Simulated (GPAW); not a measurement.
Crystal: Ta2CN.

```
Ta N C
1.0
     3.14677    0.00000    0.00000
     0.00000    3.14677    0.00000
     0.00000    0.00000    4.45770
Ta N C
2 1 1
Direct
  0.50000 0.50000 0.50000
  0.00000 0.00000 0.00000
  0.50000 0.50000 0.00000
  0.00000 0.00000 0.50000
```

The cell comes from a database or a generator and needn't be the stable form of this composition.

Base run:

| Quantity | Value |
| --- | --- |
| Program | GPAW 26.7.0 |
| Functional | PBEsol |
| Potentials or basis | PAW data sets generated in the run's folder for this functional |
| Cutoff | 800 eV |
| Basis | pw |
| k mesh | 7 × 7 × 5 |
| Occupations | fermi-dirac, width 0.05 eV |
| Spin | no spin polarisation |
| Hubbard terms | Ta d U = 1 eV |

Its results: pressure -7.5 GPa.

**Question.** The run is repeated on the same cell with these changes: hubbard terms from Ta d U = 1 eV to Ta d U = 8 eV. What comes out?

**Answer.** Pressure 13.3 GPa.

Caveats: U without spin polarisation on a metal has little footing.

Not every run made on this cell is shown here.

Run times: of two timed runs behind this (PBEsol+U band structure; inputs of 4 atoms), the shorter took 47 s of wall time and the longer 55 s, on one thread of AMD EPYC 9R45 (Zen 5). The hosts were shared, so the times are rough.
